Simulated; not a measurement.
## ZnS with Rb replacing Zn: gradients before and after relaxing the atoms

Start: a supercell of ZnS (space group P6_3mc) built from a COD entry, with all atoms left at the host's positions.

Space group P31m (No. 157); a = 6.6211, c = 12.5200 Å, γ = 120.00°.

| site | Wyckoff | site symmetry | x | y | z |
| --- | --- | --- | --- | --- | --- |
| Zn1 | 3c | ..m | 0.6667 | 0.6667 | 0.0000 |
| Zn4 | 3c | ..m | 0.6667 | 0.6667 | 0.5000 |
| Rb | 1a | 3.m | 0.0000 | 0.0000 | 0.2500 |
| Zn8 | 2b | 3.. | 0.3333 | 0.6667 | 0.2500 |
| Zn10 | 3c | ..m | 0.0000 | 0.6667 | 0.7500 |
| S13 | 3c | ..m | 0.6667 | 0.6667 | 0.1875 |
| S16 | 3c | ..m | 0.6667 | 0.6667 | 0.6875 |
| S19 | 1a | 3.m | 0.0000 | 0.0000 | 0.4375 |
| S20 | 2b | 3.. | 0.3333 | 0.6667 | 0.4375 |
| S22 | 3c | ..m | 0.0000 | 0.6667 | 0.9375 |

One atom of each set is listed.

Level of theory: DFT, PBE, plane waves and PAW, scalar-relativistic, 420 eV cutoff, Γ-centred 3×3×2 k-points, Fermi–Dirac smearing 0.01 eV, cell charge -1.

The largest force at the start is 6.1 eV/Å. Relaxing the ions at fixed cell moves them by 0.732 Å at most (atom 14, S) and 0.291 Å rms.

```tsv
site	moved (Å)	first shell before	first shell after	V_zz before (10²¹ V/m²)	η before
Zn1	0.107	4 S at 2.34–2.35 Å	4 S at 2.27–2.37 Å	-1.24	0.27
Zn4	0.061	4 S at 2.34–2.35 Å	4 S at 2.28–2.34 Å	-0.98	0.44
Rb	0.499	4 S at 2.34–2.35 Å	4 S at 2.96–3.02 Å	-0.14	0.00
Zn8	0.146	4 S at 2.34–2.35 Å	4 S at 2.23–2.30 Å	1.57	0.00
Zn10	0.046	4 S at 2.34–2.35 Å	4 S at 2.30–2.34 Å	-0.47	0.46
S13	0.732	3 Zn at 2.34–2.35 Å, 1 Rb at 2.34 Å	3 Zn at 2.23–2.27 Å	-10.22	0.31
S16	0.053	4 Zn at 2.34–2.35 Å	4 Zn at 2.33–2.34 Å	-0.83	0.02
S19	0.171	3 Zn at 2.34 Å, 1 Rb at 2.35 Å	3 Zn at 2.28 Å	-10.03	0.00
S20	0.102	4 Zn at 2.34–2.35 Å	4 Zn at 2.30–2.34 Å	-0.54	0.00
S22	0.094	4 Zn at 2.34–2.35 Å	4 Zn at 2.30–2.37 Å	0.51	0.55
```

Problem. How do the gradients change?

Solution. 

| site | V_zz after | η after | change of V_zz |
| --- | --- | --- | --- |
| Zn1 | -3.30 | 0.71 | -2.06 |
| Zn4 | -1.93 | 0.06 | -0.95 |
| Rb | 6.68 | 0.00 | +6.82 |
| Zn8 | 1.10 | 0.00 | -0.47 |
| Zn10 | -1.26 | 0.88 | -0.79 |
| S13 | -11.67 | 0.89 | -1.45 |
| S16 | -1.21 | 0.57 | -0.38 |
| S19 | -9.61 | 0.00 | +0.42 |
| S20 | -0.42 | 0.00 | +0.12 |
| S22 | -1.98 | 0.09 | – |

The largest change of V_zz along a kept axis is on Rb, from -0.14 to 6.68. In per cent, |V_zz| changes by -30 to +167 on Zn, -22 to +45 on S (all sites that start above 0.5, bar those whose gradient vanishes or changes sign or whose main axis turns by over 40°). Where |V_zz| stays above 0.1 and the axes keep their order, η moves most on S13, from 0.31 to 0.89. On Zn10 V_xx and V_yy change places (or their axes turn by over 50°), so the two values of η hide a larger change. V_zz changes sign on Rb (same axis). On S22 the largest principal value lies along another axis in the second run, so the two V_zz can't be compared directly. The host's own positions weren't relaxed first, so part of the change far from the defect can be the host's relaxation.

The defect repeats with the cell of 24 atoms, so it feels its images: sites between two images don't show the values beside a lone defect, and zeros or small values of η there can come from the images' arrangement. S and Zn carry a gradient in the pure host already, so the values there aren't the defect's effect alone. A uniform background compensates the cell's charge.
Before: Without spin–orbit coupling (the program notes it for Rb) the gradients can shift by some per cent, and by up to a factor of two, as the program warns. The cell keeps the host's lattice, where the PBE pressure is 8 GPa (in a charged cell this depends on the convention for the mean potential). The neighbours have not yet relaxed around the defect (largest force 6.1 eV/Å), so the values at and beside it are those of a strained start, not of the defect in a real crystal.
After: The relaxation keeps the site symmetry 3m of the start, so the impurity can move only along its axis; a start off the site could end lower. Without spin–orbit coupling (the program notes it for Rb) the gradients can shift by some per cent, and by up to a factor of two, as the program warns. The cell keeps the host's lattice, where the PBE pressure is 5 GPa (in a charged cell this depends on the convention for the mean potential).

Cost: of two timed runs behind this (inputs of 24 atoms), the shorter took 57 s of wall time and the longer 6.9 min, on one thread of Arm Neoverse V2. Launch command: `dft run input.yaml --threads 1 --pin off --max-ram 3072MiB --backend cpu --events-out ev --progress --plain --runs-dir out`. The machines were shared with other jobs. The program was a development build.
